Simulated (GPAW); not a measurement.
Crystal: KBr.

```
Br K
1.0
     0.00000    3.30000    3.30000
     3.30000    0.00000    3.30000
     3.30000    3.30000    0.00000
Br K
1 1
Direct
  0.50000 0.50000 0.50000
  0.00000 0.00000 0.00000
```

| Quantity | Value |
| --- | --- |
| Program | GPAW 26.7.0 |
| Task | relaxation of cell and atoms |
| Functional | PBE |
| Potentials or basis | GPAW PAW data sets (gpaw-data 1.2.1) |
| Cutoff | 600 eV |
| Basis | pw |
| k mesh | 7 × 7 × 7 |
| Occupations | fermi-dirac, width 0.05 eV |
| Spin | no spin polarisation |

At the start: pressure 0.7 GPa; volume 35.94 Å³/atom.

Problem. Where does the relaxation end?

Solution. Over 3 steps the energy falls by 3.7 meV/atom and the volume is 37.54 Å³/atom (+4.5 %); space group Fm-3m (No. 225, to 0.05 Å).

Step by step:
```csv
step,energy change (eV),largest force (eV/Å),pressure (GPa),volume (Å³)
1,0.0000,0.0000,0.70,71.87
2,-0.0010,0.0000,0.64,72.12
3,-0.0073,0.0000,0.03,75.09
```

Final structure:
```yaml
crystal:
  lattice:
    - [0.00000, 3.34849, 3.34849]
    - [3.34849, 0.00000, 3.34849]
    - [3.34849, 3.34849, 0.00000]
  atoms:
    - { symbol: Br, position: [0.50000, 0.50000, 0.50000] }
    - { symbol: K, position: [0.00000, 0.00000, 0.00000] }
```

Caveat: the real-space grid changes only in steps as the cell moves.

Timing: the PBE cell relaxation behind this (2 atoms in its input) needed 36 s on one thread of Arm Neoverse V2. The host was shared, so the time is rough.
